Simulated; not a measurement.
**CaTiF6: single point with PBE**

The system is CaTiF6.

```xyz
8
Lattice="2.8855 1.6659 4.7120 -2.8855 1.6659 4.7120 0.0000 -3.3319 4.7120" Properties=species:S:1:pos:R:3 pbc="T T T"
Ca    0.1107    0.3227    7.8286
Ti    2.6599   -1.3028    9.4063
F    -1.3905    0.7862    5.1321
F    -0.3169   -2.1138    5.8678
F     1.7775    0.8805    5.5657
F     1.5057   -0.4723    8.7837
F    -1.4330   -1.3332    8.0286
F    -0.0279    1.5668    8.2872
```

The cell isn't the ideal one: all atoms moved at random, sigma 0.4 Å a component.

```
Program             : unnamed code
Task                : single point
Functional          : PBE
Potentials or basis : all-electron LAPW, scalar-relativistic
Cutoff              : 815 eV (chosen from the basis error)
Basis error allowed : 0.001 eV/atom
k mesh              : 6 × 6 × 6
Occupations         : fermi-dirac, width 0.05 eV
Spin                : no spin polarisation
```

The pressure is 51.1 GPa. The largest force is 43.864 eV/Å and the band gap on the k mesh is 2.74 eV, indirect (least direct gap 2.74 eV). The loewdin charges are Ca +1.88; Ti +1.43; F -0.67, -0.09, -0.40, -0.34, -0.64, -0.51 e.

Forces on the atoms (eV/Å):
```
Ca    0.309 -38.649 -19.663
Ti   14.803 -16.592 -10.030
F    -0.439   0.229   2.172
F     1.138  11.688  15.388
F    -2.809  -3.539   1.854
F    -5.215   3.965  -4.039
F    -2.078   1.900  -0.195
F    -5.709  40.998  14.513
```

Stress tensor (GPa, compression positive):
```
 21.78 -14.50  11.21
-14.50  88.00  25.12
 11.21  25.12  43.53
```

Levels at points of the mesh, in eV from the valence-band top:
```tsv
k point	band 43	band 44	band 45	band 46	band 47	band 48	band 49	band 50
(0.00, 0.00, 0.00)	-1.75	-1.41	-0.88	-0.01	2.74	3.23	3.42	3.89
(0.00, 0.00, -0.50)	-2.01	-1.42	-0.90	-0.26	2.82	3.31	3.44	4.82
(0.00, -0.50, 0.00)	-1.70	-1.50	-0.92	-0.01	2.82	3.31	3.35	4.38
(0.00, -0.50, -0.50)	-2.01	-1.44	-0.92	-0.28	2.84	3.20	3.40	4.71
(-0.50, 0.00, 0.00)	-2.02	-1.43	-0.89	-0.01	2.77	3.23	3.40	4.75
(-0.50, 0.00, -0.50)	-1.76	-1.49	-0.90	-0.26	2.83	3.31	3.47	4.49
(-0.50, -0.50, 0.00)	-2.01	-1.41	-0.85	0.00	2.82	3.28	3.37	4.63
(-0.50, -0.50, -0.50)	-1.71	-1.45	-0.86	-0.27	2.82	3.18	3.42	4.55
```

Run time: 16 min on 4 threads of AMD EPYC 7R43 64-Core Processor (Zen 3), with other jobs on the host, peak memory 4.6 GiB.

Caveat: the atomic charges don't sum to the cell's charge; the pressure on the cell as given is tens of GPa; forces of over 1 eV/Å show positions far from the minimum, so gaps and moduli don't describe the material at rest. A k mesh can miss the band edges.
